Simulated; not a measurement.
## TiGa: convergence with xc grid

The system is TiGa.

```
Ga Ti
1.0
     2.79596    0.00000    0.00000
     0.00000    2.79596    0.00000
     0.00000    0.00000    3.95289
Ga Ti
1 1
Direct
  0.99424 0.00648 0.99819
  0.50032 0.51625 0.50440
```

The cell comes from a database or a generator and needn't be the stable form of this composition.

The cell isn't the ideal one: atoms moved at random, drawn with an rms of 0.05 Å.

```yaml
Program: an electronic-structure code
Task: convergence study
Functional: PBEsol
Potentials_or_basis: all-electron LAPW, scalar-relativistic
Cutoff: 242 eV (chosen from the basis error)
Basis_error_allowed: 0.001 eV/atom
k_mesh: 5 × 5 × 4
Occupations: fermi-dirac, width 0.05 eV
Spin: no spin polarisation
```

These are the settings of the first run; the series varies xc grid, with any setting tied to it.

Hardware: 1 thread of Intel(R) Xeon(R) Processor @ 2.50GHz (Skylake/Cascade Lake), on a shared host.

| xc grid | energy less the tightest run, at zero smearing (meV/atom) | SCF cycles | CPU time (s) | peak memory (GiB) |
| --- | --- | --- | --- | --- |
| 1 | 0.00 | 8 | 28 | 0.31 |
| 2 | 0.00 | 8 | 28 | 0.31 |
| 3 | 0.00 | 8 | 28 | 0.31 |
| 4 | 0.00 | 8 | 30 | 0.32 |

Against the tightest run, the energy stays within 1 meV/atom from 1 on. The tightest run that finished is the yardstick and may itself not be fully converged.

Caveat, for the tightest run too: the k mesh is coarse (spacing up to 0.45 Å⁻¹), so the values aren't converged; the k mesh is thin for a metal, which can move the energy by tens of meV per atom.
